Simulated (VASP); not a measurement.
Here is a VASP 6.6.1 calculation.

The input INCAR:

```
SYSTEM = SiO2
ALGO = Normal
EDIFF = 1E-6
EDIFFG = -0.005
ENCUT = 600
GGA = 91
IBRION = 2
ISIF = 3
ISMEAR = -1
LASPH = .TRUE.
LCHARG = .FALSE.
LREAL = .FALSE.
LWAVE = .FALSE.
NELM = 80
NSW = 60
PREC = Accurate
SIGMA = 0.05
```

Contents of KPOINTS:

```
k-points
0
G
  5 5 4
  0 0 0
```

POSCAR

```
SiO2
1.0
    5.0605222284      0.0000000000      0.0000000000
   -2.5302611142      4.3825408062      0.0000000000
    0.0000000000      0.0000000000      5.5413533100
Si O
3 6
Direct
    0.5000000000      0.0000000000      0.0000000000
    0.5000000000      0.5000000000      0.6666666667
    0.0000000000      0.5000000000      0.3333333333
    0.2086053700      0.7913946300      0.1666666667
    0.2086053700      0.4172107400      0.5000000000
    0.4172107400      0.2086053700      0.8333333333
    0.7913946300      0.2086053700      0.1666666667
    0.7913946300      0.5827892600      0.5000000000
    0.5827892600      0.7913946300      0.8333333333
```

Potentials or basis: VASP PAW PBE potentials, release 64 (Si, O).

The run is started by

```console
$ cat potpaw_PBE.64/Si/POTCAR potpaw_PBE.64/O/POTCAR > POTCAR
$ mpirun -np 1 vasp_std > vasp.out
```

(1) What does it give for the relaxed cell?

(2) Predict the band gap on the k mesh.

(3) What does it give for the relaxed volume?

(4) What does it give for the space group after relaxing (to 0.05 Å)?

## Answers

(1) a = 5.103 Å, b = 5.103 Å, c = 5.587 Å, α = 90.00°, β = 90.00°, γ = 120.00°.

(2) 5.61 eV, indirect (least direct gap 5.79 eV).

(3) 14.00 Å³/atom.

(4) P6_422 (No. 181).

Caveat: the PAW data sets were made with another functional, which shifts forces and pressure a little; an odd mesh through Γ misses points on the zone boundary, where band edges often lie.

Cost: the PW91 cell relaxation behind this (9 atoms in its input) needed 3 min of wall time on one MPI rank of Intel Xeon Platinum 8488C (Sapphire Rapids). The host was shared with other jobs.
